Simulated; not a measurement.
## Property card for FeCo

Level of theory: DFT PBE, scalar-relativistic, plane waves, PAW.

Settings: cutoff 420 eV, Γ-centred mesh 18×18×10 on the computed 2-atom cell, Gaussian smearing of 0.10 eV; collinear spin from starting moments 2.89 2.04 μB.

The structure is relaxed at this level of theory with its symmetry kept. Whether it is the stable form of this composition wasn't checked.

```
Fe Co
1.0
     1.41391   -2.01986    0.00000
     1.41391    2.01986    0.00000
     0.00000    0.00000    4.00538
Fe Co
1 1
Direct
  0.50000 0.50000 0.50000
  0.00000 0.00000 0.00000
```

```json
{
  "Space group": "Cmmm (No. 65)",
  "Volume per atom": "77.2 bohr³",
  "Formation energy from the elements' standard states (uncorrected)": "-0.016 eV/atom",
  "Kohn–Sham band gap": "none (metal)",
  "Density of states at the Fermi level": "1.56 states/eV per cell",
  "Löwdin character within 0.5 eV of the Fermi level": "Co 3d 57 %, Fe 3d 34 %",
  "Bader charges (e)": "Fe (1 in the cell) 0.11, Co (1 in the cell) -0.11",
  "Total moment": "4.37 μB per cell",
  "Site moments (μB; atoms counted from 1 over the whole cell)": "Fe (atom 1) 2.63, Co (atom 2) 1.86"
}
```

Only parallel moments were tried here.

Only this magnetic start was tried.

Time and hardware: 3 timed runs behind this needed 18 s to 3 min of wall time each, on one thread of AMD EPYC 7R43 (Zen 3), where recorded. Launch command of the longest: `dft run input.yaml --threads 1 --pin off --max-ram 2560MiB --backend cpu --events-out ev --progress --plain --runs-dir out`. Some hosts were shared, so the times are rough. The program was a development build.
